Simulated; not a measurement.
# RbO: how settings move the results

This session on RbO sets out to sweep the mixing preconditioner, then test the SCF method.

The COD entry's cell or inner coordinates are ideal or old and differ from later refinements, so a difference from it is no clean test against experiment.

Computed with an electronic-structure code (DFT PBE, scalar-relativistic, plane waves, PAW, unless a step's input says otherwise).

### 1 The starting structure

It takes space group Immm (No. 71, orthorhombic). The conventional cell has a = 4.201 Å, b = 5.983 Å, c = 7.075 Å, α = 90.00°, β = 90.00°, γ = 90.00°. Around Rb (site symmetry mm2) lie 6 O at 2.85 to 2.86 Å. O (site symmetry m2m) has 1 O at 1.50 Å as nearest neighbours.

Structure file:

```cif
data_structure
_symmetry_space_group_name_H-M 'P 1'
_symmetry_Int_Tables_number 1
_cell_length_a 5.0868
_cell_length_b 5.0868
_cell_length_c 5.0868
_cell_angle_alpha 131.221
_cell_angle_beta 107.956
_cell_angle_gamma 91.876
_cell_volume 88.91
loop_
_atom_site_label
_atom_site_type_symbol
_atom_site_fract_x
_atom_site_fract_y
_atom_site_fract_z
_atom_site_occupancy
Rb1 Rb 0.25000 0.25000 0.00000 1
Rb2 Rb 0.75000 0.75000 0.00000 1
O1 O 0.62500 0.00000 0.62500 1
O2 O 0.37500 0.00000 0.37500 1
```

The structure comes from the Crystallography Open Database; it is used as listed.

### 2 The base input

The input, input.yaml:

```yaml
crystal:
  lattice:
    - [-2.1005, 2.9915, 3.5375]
    - [2.1005, -2.9915, 3.5375]
    - [2.1005, 2.9915, -3.5375]
  atoms:
    - { symbol: Rb, position: [0.25, 0.25, 0.0] }
    - { symbol: Rb, position: [0.75, 0.75, 0.0] }
    - { symbol: O, position: [0.625, 0.0, 0.625] }
    - { symbol: O, position: [0.375, 0.0, 0.375] }
basis:
  ecutwfc: 420
kpoints:
  mp_grid: { grid: [8, 8, 8] }
hamiltonian:
  xc: pbe
scf:
  occupations: { method: gaussian, width: 0.02 }
output:
  forces: true
  stress: true
  eigenvalues: true
  populations: true
```

It was run beforehand and gave: -1917.1373 eV/atom at zero smearing, pressure 1.24 GPa, largest force 0.349 eV/Å, gap on the mesh 1.78 eV, in 6 SCF cycles and 3.8 s.

### 3 Mixing preconditioner: none

input.yaml, as its differences from that of step 2:

```diff
@@ -18,2 +18,6 @@
   occupations: { method: gaussian, width: 0.02 }
+  mixing: { preconditioner: none }
+  max_iter: 120
+  lower_state_search: "off"
+  initial_density: { chi_scale: 0, normalization: atom }
 output:
@@ -22,2 +26 @@
   eigenvalues: true
-  populations: true
```

What it wrote (excerpt; [...] marks lines left out):

```text
Warning: RAYON_NUM_THREADS=2 ignored (pool sized by the plan → 2); use --threads N
[...]
Pseudopotentials: kind: paw
Pseudopotential: Rb, paw, valence charge 9, recommended cutoff 420 eV (normal), Rb.paw
Pseudopotential: O, paw, valence charge 6, recommended cutoff 420 eV (normal), O.paw
Functional definition: PBE
[...]
Crystal: 4 atoms, lattice volume = 88.914 Å³
Basis set: ecut = 420 eV, 1745 PW (Γ), exchange–correlation on 72×72×72 points (8 copies of the dense FFT grid, shifted against one another)
Bands: 19, of which v1, the nominal top of the filled ones, is band 15 counted from 1 (14 counted from 0)
Symmetry: 8 space group operations
Space group: Immm (ITA 71), of the structure as read, at distance tolerance 4.5e-5 Å
k-points: 95 of 512
[...]
SCF iter   1: F=—  HF=-7672.119701 eV  |F-HF|=—  |Δ(HF+E_count)|=         —  Δρ=1.10e-1  dr2=1.04e1  ethr=3.10e-3  ⟨swp⟩=6.2  Hψ=9177  notcnv=0
[...]
SCF iter   9: F=-7668.549037 eV  HF=-7668.549037 eV  |F-HF|=1.18e-8  |Δ(HF+E_count)|=   1.46e-8  Δρ=3.59e-6  dr2=1.85e-8  ethr=3.33e-10  ⟨swp⟩=7.1  Hψ=10289  notcnv=0
[...]
SCF converged after 9 iterations
Free energy (F): -7668.549037 eV
[...]
E sigma→0 (E₀):  -7668.549037 eV
Fermi energy:    6.865472 eV
[...]
--- Forces (eV/Å), atoms counted from 1 ---
  atom   1  Rb     0.00000000     0.00000000     0.17503517
  atom   2  Rb     0.00000000     0.00000000    -0.17503517
  atom   3  O      0.00000000     0.34854191     0.00000000
  atom   4  O      0.00000000    -0.34854191     0.00000000
[...]
--- Stress (GPa, compression-positive) ---
        0.676349       0.000000       0.000000
        0.000000       2.248086       0.000000
        0.000000       0.000000       0.796583
  P = ⅓ Tr σ = 1.2403 GPa (12.403 kbar)
--- Band table (eV; the first three rows and the last of 95) ---
  k-point 0: bands = ["-20.9993", "-20.7202", "-14.3384", "-8.3625", "-5.4683", "-5.4153", "-4.9899", "-4.7795", "-4.6600", "-4.5266", "0.6403", "2.1147", "2.1335", "5.4657", "5.9775", "7.8624", "9.0904", "10.3347", "11.4777"]
[...]
```

It took 4.2 s on 2 threads of an x86-64 CPU, shared host; peak memory 0.46 GiB.

Result: -1917.1373 eV/atom at zero smearing, pressure 1.24 GPa, largest force 0.349 eV/Å and a gap of 1.78 eV on the mesh.

### 4 Mixing preconditioner: kerker

input.yaml, as its differences from that of step 3:

```diff
@@ -18,3 +18,3 @@
   occupations: { method: gaussian, width: 0.02 }
-  mixing: { preconditioner: none }
+  mixing: { preconditioner: kerker }
   max_iter: 120
```

What it wrote (excerpt; [...] marks lines left out):

```text
Warning: RAYON_NUM_THREADS=2 ignored (pool sized by the plan → 2); use --threads N
[...]
[... 4 set-up lines as earlier in the session ...]
[...]
Crystal: 4 atoms, lattice volume = 88.914 Å³
Basis set: ecut = 420 eV, 1745 PW (Γ), exchange–correlation on 72×72×72 points (8 copies of the dense FFT grid, shifted against one another)
Bands: 19, of which v1, the nominal top of the filled ones, is band 15 counted from 1 (14 counted from 0)
[... 2 set-up lines as earlier in the session ...]
k-points: 95 of 512
[...]
SCF iter   1: F=—  HF=-7672.119701 eV  |F-HF|=—  |Δ(HF+E_count)|=         —  Δρ=1.10e-1  dr2=1.04e1  ethr=3.10e-3  ⟨swp⟩=6.2  Hψ=9177  notcnv=0
[...]
SCF iter  10: F=-7668.549037 eV  HF=-7668.549037 eV  |F-HF|=3.53e-8  |Δ(HF+E_count)|=   2.80e-7  Δρ=3.98e-6  dr2=2.79e-8  ethr=3.33e-10  ⟨swp⟩=7.3  Hψ=10230  notcnv=0
[...]
SCF converged after 10 iterations
Free energy (F): -7668.549037 eV
[...]
E sigma→0 (E₀):  -7668.549037 eV
Fermi energy:    6.865493 eV
[...]
--- Forces (eV/Å), atoms counted from 1 ---
  atom   1  Rb     0.00000000     0.00000000     0.17501439
  atom   2  Rb     0.00000000     0.00000000    -0.17501439
  atom   3  O      0.00000000     0.34866671     0.00000000
  atom   4  O      0.00000000    -0.34866671     0.00000000
[...]
--- Stress (GPa, compression-positive) ---
        0.676096       0.000000       0.000000
        0.000000       2.247900       0.000000
        0.000000       0.000000       0.796540
  P = ⅓ Tr σ = 1.2402 GPa (12.402 kbar)
--- Band table (eV; the first three rows and the last of 95) ---
  k-point 0: bands = ["-20.9993", "-20.7203", "-14.3383", "-8.3624", "-5.4684", "-5.4153", "-4.9900", "-4.7796", "-4.6601", "-4.5266", "0.6403", "2.1148", "2.1336", "5.4658", "5.9775", "7.8624", "9.0904", "10.3347", "11.4779"]
[...]
```

It took 4.3 s on 2 threads of an x86-64 CPU, shared host; peak memory 0.46 GiB.

Read-out: -1917.1373 eV/atom at zero smearing, pressure 1.24 GPa, largest force 0.349 eV/Å and a gap of 1.78 eV on the mesh.

### 5 Mixing preconditioner: ldos

input.yaml, as its differences from that of step 4:

```diff
@@ -18,3 +18,3 @@
   occupations: { method: gaussian, width: 0.02 }
-  mixing: { preconditioner: kerker }
+  mixing: { preconditioner: ldos }
   max_iter: 120
```

What it wrote (excerpt; [...] marks lines left out):

```text
Warning: RAYON_NUM_THREADS=2 ignored (pool sized by the plan → 2); use --threads N
[...]
[... 4 set-up lines as earlier in the session ...]
[...]
Crystal: 4 atoms, lattice volume = 88.914 Å³
Basis set: ecut = 420 eV, 1745 PW (Γ), exchange–correlation on 72×72×72 points (8 copies of the dense FFT grid, shifted against one another)
Bands: 19, of which v1, the nominal top of the filled ones, is band 15 counted from 1 (14 counted from 0)
[... 2 set-up lines as earlier in the session ...]
k-points: 95 of 512
[...]
SCF iter   1: F=—  HF=-7672.119701 eV  |F-HF|=—  |Δ(HF+E_count)|=         —  Δρ=1.10e-1  dr2=1.04e1  ethr=3.10e-3  ⟨swp⟩=6.2  Hψ=9177  notcnv=0
[...]
SCF iter   9: F=-7668.549037 eV  HF=-7668.549037 eV  |F-HF|=1.14e-8  |Δ(HF+E_count)|=   4.38e-7  Δρ=5.94e-6  dr2=5.85e-8  ethr=3.33e-10  ⟨swp⟩=5.7  Hψ=10705  notcnv=0
[...]
SCF converged after 9 iterations
Free energy (F): -7668.549037 eV
[...]
E sigma→0 (E₀):  -7668.549037 eV
Fermi energy:    6.865312 eV
[...]
--- Forces (eV/Å), atoms counted from 1 ---
  atom   1  Rb     0.00000000     0.00000000     0.17504537
  atom   2  Rb     0.00000000     0.00000000    -0.17504537
  atom   3  O      0.00000000     0.34845763     0.00000000
  atom   4  O      0.00000000    -0.34845763     0.00000000
[...]
--- Stress (GPa, compression-positive) ---
        0.676618       0.000000       0.000000
        0.000000       2.247918       0.000000
        0.000000       0.000000       0.796891
  P = ⅓ Tr σ = 1.2405 GPa (12.405 kbar)
--- Band table (eV; the first three rows and the last of 95) ---
  k-point 0: bands = ["-20.9993", "-20.7203", "-14.3385", "-8.3627", "-5.4684", "-5.4153", "-4.9899", "-4.7795", "-4.6601", "-4.5266", "0.6401", "2.1146", "2.1334", "5.4656", "5.9773", "7.8622", "9.0903", "10.3347", "11.4777"]
[...]
```

It took 4.1 s on 2 threads of an x86-64 CPU, shared host; peak memory 0.46 GiB.

Read-out: -1917.1373 eV/atom at zero smearing, pressure 1.24 GPa, largest force 0.348 eV/Å and a gap of 1.78 eV on the mesh.

### 6 Mixing preconditioner: resta

input.yaml, as its differences from that of step 5:

```diff
@@ -18,3 +18,3 @@
   occupations: { method: gaussian, width: 0.02 }
-  mixing: { preconditioner: ldos }
+  mixing: { preconditioner: resta, eps_inf: 10 }
   max_iter: 120
```

What it wrote (excerpt; [...] marks lines left out):

```text
Warning: RAYON_NUM_THREADS=2 ignored (pool sized by the plan → 2); use --threads N
[...]
[... 4 set-up lines as earlier in the session ...]
[...]
Crystal: 4 atoms, lattice volume = 88.914 Å³
Basis set: ecut = 420 eV, 1745 PW (Γ), exchange–correlation on 72×72×72 points (8 copies of the dense FFT grid, shifted against one another)
Bands: 19, of which v1, the nominal top of the filled ones, is band 15 counted from 1 (14 counted from 0)
[... 2 set-up lines as earlier in the session ...]
k-points: 95 of 512
[...]
SCF iter   1: F=—  HF=-7672.119701 eV  |F-HF|=—  |Δ(HF+E_count)|=         —  Δρ=1.10e-1  dr2=1.04e1  ethr=3.10e-3  ⟨swp⟩=6.2  Hψ=9177  notcnv=0
[...]
SCF iter  10: F=-7668.549037 eV  HF=-7668.549037 eV  |F-HF|=1.15e-8  |Δ(HF+E_count)|=   1.68e-7  Δρ=2.00e-6  dr2=6.10e-9  ethr=3.33e-10  ⟨swp⟩=6.9  Hψ=9868  notcnv=0
[...]
SCF converged after 10 iterations
Free energy (F): -7668.549037 eV
[...]
E sigma→0 (E₀):  -7668.549037 eV
Fermi energy:    6.865536 eV
[...]
--- Forces (eV/Å), atoms counted from 1 ---
  atom   1  Rb     0.00000000     0.00000000     0.17501728
  atom   2  Rb     0.00000000     0.00000000    -0.17501728
  atom   3  O      0.00000000     0.34867093     0.00000000
  atom   4  O      0.00000000    -0.34867093     0.00000000
[...]
--- Stress (GPa, compression-positive) ---
        0.676091       0.000000       0.000000
        0.000000       2.247994       0.000000
        0.000000       0.000000       0.796446
  P = ⅓ Tr σ = 1.2402 GPa (12.402 kbar)
--- Band table (eV; the first three rows and the last of 95) ---
  k-point 0: bands = ["-20.9993", "-20.7203", "-14.3383", "-8.3624", "-5.4684", "-5.4153", "-4.9899", "-4.7795", "-4.6601", "-4.5266", "0.6403", "2.1149", "2.1336", "5.4658", "5.9776", "7.8624", "9.0904", "10.3347", "11.4778"]
[...]
```

It took 4.3 s on 2 threads of an x86-64 CPU, shared host; peak memory 0.46 GiB.

Read-out: -1917.1373 eV/atom at zero smearing, pressure 1.24 GPa, largest force 0.349 eV/Å and a gap of 1.78 eV on the mesh.

### 7 What the mixing preconditioner changes

All start from plain superposed atomic densities.

| mixing preconditioner | converged | SCF cycles | energy above the lowest (meV/atom) | CPU time |
| --- | --- | --- | --- | --- |
| none | yes | 9 | 0.00 | 7.2 s |
| kerker | yes | 10 | 0.00 | 7.8 s |
| ldos | yes | 9 | 0.00 | 7.3 s |
| resta | yes | 10 | 0.00 | 7.5 s |

The times were taken beside other jobs on the same host; read them as orders of magnitude.

Residual dr2 (eV) at cycles 1, 3, 5 and 9:

```csv
mixing preconditioner,1,3,5,9
none,1.0e+01,4.2e-01,6.6e-03,1.9e-08
kerker,1.0e+01,5.6e-01,5.4e-03,3.6e-07
ldos,1.0e+01,3.2e+00,2.8e-02,5.9e-08
resta,1.0e+01,4.2e-01,2.7e-03,1.1e-07
```

### 8 SCF method: broyden

input.yaml, as its differences from that of step 6:

```diff
@@ -18,3 +18,3 @@
   occupations: { method: gaussian, width: 0.02 }
-  mixing: { preconditioner: resta, eps_inf: 10 }
+  mixing: { algorithm: broyden }
   max_iter: 120
```

What it wrote (excerpt; [...] marks lines left out):

```text
Warning: RAYON_NUM_THREADS=2 ignored (pool sized by the plan → 2); use --threads N
[...]
[... 4 set-up lines as earlier in the session ...]
[...]
Crystal: 4 atoms, lattice volume = 88.914 Å³
Basis set: ecut = 420 eV, 1745 PW (Γ), exchange–correlation on 72×72×72 points (8 copies of the dense FFT grid, shifted against one another)
Bands: 19, of which v1, the nominal top of the filled ones, is band 15 counted from 1 (14 counted from 0)
[... 2 set-up lines as earlier in the session ...]
k-points: 95 of 512
[...]
SCF iter   1: F=—  HF=-7672.119645 eV  |F-HF|=—  |Δ(HF+E_count)|=         —  Δρ=1.10e-1  dr2=1.04e1  ethr=3.10e-3  ⟨swp⟩=6.2  Hψ=9177  notcnv=0
[...]
Free energy (F): -7668.549037 eV
[...]
E sigma→0 (E₀):  -7668.549037 eV
Fermi energy:    6.865443 eV
[...]
--- Forces (eV/Å), atoms counted from 1 ---
  atom   1  Rb     0.00000000     0.00000000     0.17503105
  atom   2  Rb     0.00000000     0.00000000    -0.17503105
  atom   3  O      0.00000000     0.34856980     0.00000000
  atom   4  O      0.00000000    -0.34856980     0.00000000
[...]
--- Stress (GPa, compression-positive) ---
        0.676348       0.000000       0.000000
        0.000000       2.247907       0.000000
        0.000000       0.000000       0.796612
  P = ⅓ Tr σ = 1.2403 GPa (12.403 kbar)
--- Band table (eV; the first three rows and the last of 95) ---
  k-point 0: bands = ["-20.9993", "-20.7203", "-14.3384", "-8.3625", "-5.4684", "-5.4153", "-4.9899", "-4.7795", "-4.6600", "-4.5266", "0.6403", "2.1148", "2.1335", "5.4657", "5.9775", "7.8623", "9.0904", "10.3347", "11.4777"]
[...]
```

Run time: 5 s. Hardware: 2 threads of an x86-64 CPU, shared host; peak memory 0.46 GiB.

Result: -1917.1373 eV/atom at zero smearing, pressure 1.24 GPa, largest force 0.349 eV/Å and a gap of 1.78 eV on the mesh.

### 9 SCF method: msr1

input.yaml, as its differences from that of step 8:

```diff
@@ -18,3 +18,3 @@
   occupations: { method: gaussian, width: 0.02 }
-  mixing: { algorithm: broyden }
+  mixing: { algorithm: msr1 }
   max_iter: 120
```

What it wrote (excerpt; [...] marks lines left out):

```text
Warning: RAYON_NUM_THREADS=2 ignored (pool sized by the plan → 2); use --threads N
[...]
[... 4 set-up lines as earlier in the session ...]
[...]
Crystal: 4 atoms, lattice volume = 88.914 Å³
Basis set: ecut = 420 eV, 1745 PW (Γ), exchange–correlation on 72×72×72 points (8 copies of the dense FFT grid, shifted against one another)
Bands: 19, of which v1, the nominal top of the filled ones, is band 15 counted from 1 (14 counted from 0)
[... 2 set-up lines as earlier in the session ...]
k-points: 95 of 512
[...]
SCF iter   1: F=—  HF=-7672.119701 eV  |F-HF|=—  |Δ(HF+E_count)|=         —  Δρ=1.10e-1  dr2=1.04e1  ethr=3.10e-3  ⟨swp⟩=6.2  Hψ=9177  notcnv=0
[...]
SCF iter   9: F=-7668.549037 eV  HF=-7668.549037 eV  |F-HF|=1.18e-8  |Δ(HF+E_count)|=   1.46e-8  Δρ=3.59e-6  dr2=1.85e-8  ethr=3.33e-10  ⟨swp⟩=7.1  Hψ=10289  notcnv=0
[...]
SCF converged after 9 iterations
Free energy (F): -7668.549037 eV
[...]
E sigma→0 (E₀):  -7668.549037 eV
Fermi energy:    6.865472 eV
[...]
--- Forces (eV/Å), atoms counted from 1 ---
  atom   1  Rb     0.00000000     0.00000000     0.17503517
  atom   2  Rb     0.00000000     0.00000000    -0.17503517
  atom   3  O      0.00000000     0.34854191     0.00000000
  atom   4  O      0.00000000    -0.34854191     0.00000000
[...]
--- Stress (GPa, compression-positive) ---
        0.676349       0.000000       0.000000
        0.000000       2.248086       0.000000
        0.000000       0.000000       0.796583
  P = ⅓ Tr σ = 1.2403 GPa (12.403 kbar)
--- Band table (eV; the first three rows and the last of 95) ---
  k-point 0: bands = ["-20.9993", "-20.7202", "-14.3384", "-8.3625", "-5.4683", "-5.4153", "-4.9899", "-4.7795", "-4.6600", "-4.5266", "0.6403", "2.1147", "2.1335", "5.4657", "5.9775", "7.8624", "9.0904", "10.3347", "11.4777"]
[...]
```

Run time: 3.7 s. Hardware: 2 threads of an x86-64 CPU, shared host; peak memory 0.46 GiB.

This run gives -1917.1373 eV/atom at zero smearing, pressure 1.24 GPa, largest force 0.349 eV/Å and a gap of 1.78 eV on the mesh.

### 10 SCF method: direct-min

input.yaml, as its differences from that of step 9:

```diff
@@ -18,6 +18,3 @@
   occupations: { method: gaussian, width: 0.02 }
-  mixing: { algorithm: msr1 }
-  max_iter: 120
-  lower_state_search: "off"
-  initial_density: { chi_scale: 0, normalization: atom }
+  algorithm: direct_min
 output:
```

What it wrote (excerpt; [...] marks lines left out):

```text
Warning: RAYON_NUM_THREADS=2 ignored (pool sized by the plan → 2); use --threads N
[...]
[... 4 set-up lines as earlier in the session ...]
[...]
Crystal: 4 atoms, lattice volume = 88.914 Å³
Basis set: ecut = 420 eV, 1745 PW (Γ), exchange–correlation on 72×72×72 points (8 copies of the dense FFT grid, shifted against one another)
Bands: 19, of which v1, the nominal top of the filled ones, is band 15 counted from 1 (14 counted from 0)
[... 2 set-up lines as earlier in the session ...]
k-points: 95 of 512
[...]
SCF iter   1: F=—  HF=-7668.544556 eV  |F-HF|=—  |Δ(HF+E_count)|=         —  Δρ=2.48e-3  dr2=3.08e-3  ethr=1.77e-3  ⟨swp⟩=12.2  Hψ=8975  notcnv=1
[...]
Stability not checked: this state was not tested for a lower state beside it, because a direct minimisation reached the state, and no test of it is asked (direct_minimisation; see scf.lower_state_search)
Free energy (F): -7668.549037 eV
[...]
E sigma→0 (E₀):  -7668.549037 eV
Fermi energy:    6.865574 eV
[...]
--- Forces (eV/Å), atoms counted from 1 ---
  atom   1  Rb     0.00000000     0.00000000     0.17499089
  atom   2  Rb     0.00000000     0.00000000    -0.17499089
  atom   3  O      0.00000000     0.34861810     0.00000000
  atom   4  O      0.00000000    -0.34861810     0.00000000
[...]
--- Stress (GPa, compression-positive) ---
        0.676134       0.000000       0.000000
        0.000000       2.247759       0.000000
        0.000000       0.000000       0.796340
  P = ⅓ Tr σ = 1.2401 GPa (12.401 kbar)
--- Band table (eV; the first three rows and the last of 95) ---
  k-point 0: bands = ["-20.9993", "-20.7203", "-14.3382", "-8.3624", "-5.4684", "-5.4153", "-4.9899", "-4.7795", "-4.6601", "-4.5266", "0.6404", "2.1149", "2.1336", "5.4658", "5.9776", "7.8624", "9.0905", "10.3347", "11.4778"]
[...]
```

Run time: 8.5 s. Hardware: 2 threads of an x86-64 CPU, shared host; peak memory 0.64 GiB.

Read-out: -1917.1373 eV/atom at zero smearing, pressure 1.24 GPa, largest force 0.349 eV/Å and a gap of 1.78 eV on the mesh.

### 11 SCF method set to davidson

input.yaml, as its differences from that of step 10:

```diff
@@ -18,3 +18,3 @@
   occupations: { method: gaussian, width: 0.02 }
-  algorithm: direct_min
+  eigensolver: { kind: davidson }
 output:
```

What it wrote (excerpt; [...] marks lines left out):

```text
Warning: RAYON_NUM_THREADS=2 ignored (pool sized by the plan → 2); use --threads N
[...]
[... 4 set-up lines as earlier in the session ...]
[...]
Crystal: 4 atoms, lattice volume = 88.914 Å³
Basis set: ecut = 420 eV, 1745 PW (Γ), exchange–correlation on 72×72×72 points (8 copies of the dense FFT grid, shifted against one another)
Bands: 19, of which v1, the nominal top of the filled ones, is band 15 counted from 1 (14 counted from 0)
[... 2 set-up lines as earlier in the session ...]
k-points: 95 of 512
[...]
SCF iter   1: F=—  HF=-7668.544597 eV  |F-HF|=—  |Δ(HF+E_count)|=         —  Δρ=2.49e-3  dr2=3.08e-3  ethr=1.77e-3  ⟨swp⟩=12.2  Hψ=8976  notcnv=1
[...]
SCF iter   6: F=-7668.549037 eV  HF=-7668.549037 eV  |F-HF|=1.51e-7  |Δ(HF+E_count)|=   3.95e-6  Δρ=9.80e-6  dr2=5.69e-8  ethr=3.52e-9  ⟨swp⟩=3.8  Hψ=4290  notcnv=0  defer=1
[...]
SCF converged after 6 iterations
Free energy (F): -7668.549037 eV
[...]
E sigma→0 (E₀):  -7668.549037 eV
Fermi energy:    6.865319 eV
[...]
--- Forces (eV/Å), atoms counted from 1 ---
  atom   1  Rb     0.00000000     0.00000000     0.17492678
  atom   2  Rb     0.00000000     0.00000000    -0.17492678
  atom   3  O      0.00000000     0.34865046     0.00000000
  atom   4  O      0.00000000    -0.34865046     0.00000000
[...]
--- Stress (GPa, compression-positive) ---
        0.676246       0.000000       0.000000
        0.000000       2.248131       0.000000
        0.000000       0.000000       0.796717
  P = ⅓ Tr σ = 1.2404 GPa (12.404 kbar)
--- Band table (eV; the first three rows and the last of 95) ---
  k-point 0: bands = ["-20.9994", "-20.7203", "-14.3382", "-8.3624", "-5.4684", "-5.4154", "-4.9900", "-4.7796", "-4.6601", "-4.5267", "0.6404", "2.1149", "2.1337", "5.4658", "5.9776", "7.8618", "9.0905", "10.3347"]
[...]
```

It took 3.9 s on 2 threads of an x86-64 CPU, shared host; peak memory 0.45 GiB.

This run gives -1917.1373 eV/atom at zero smearing, pressure 1.24 GPa, largest force 0.349 eV/Å and a gap of 1.78 eV on the mesh.

### 12 The sweep of the SCF method side by side

Broyden and MSR1 are mixers and start from plain atomic densities here; direct minimisation and the Davidson eigensolver start from the program's default start, so the two pairs are not like for like.

```csv
SCF method,converged,SCF cycles,energy above the lowest (meV/atom),CPU time
broyden,yes,9,0.00,8.1 s
msr1,yes,9,0.00,6.7 s
direct-min,yes,6,0.00,16 s
davidson,yes,6,0.00,7.7 s
```

Times: CPU seconds on a shared machine, a rough guide.

Residual dr2 (eV) at cycles 1, 3, 5 and 9:

```
SCF method        1        3        5        9
   broyden  1.0e+01  3.5e-01  1.7e-03  1.2e-08
      msr1  1.0e+01  4.2e-01  6.6e-03  1.9e-08
direct-min  3.1e-03  1.3e-04  2.0e-07     done
  davidson  3.1e-03  4.1e-04  1.1e-06     done
```

### 13 Outcome

```
                            quantity                           value
fewest cycles, mixing preconditioner            9 with none and ldos
           fewest cycles, SCF method  6 with direct-min and davidson
```

What this shows: For the mixing preconditioner, the fewest cycles, 9, come with none and ldos; the most, 10, with kerker and resta. A difference of one cycle can be an accident of the threshold. The converged energies agree, as they must where the state is the same. For the SCF method, the fewest cycles, 6, come with direct-min and davidson; the most, 9, with broyden and msr1. Cycles differ in cost: the least time, 6.7 s, goes to msr1, and the two pairs had different starts. All converged runs end on the same energy: here the setting changes the path, not the answer. The listed cell is far from this method's equilibrium (1.2 GPa, forces up to 0.35 eV/Å), so its values are not those of the relaxed crystal.
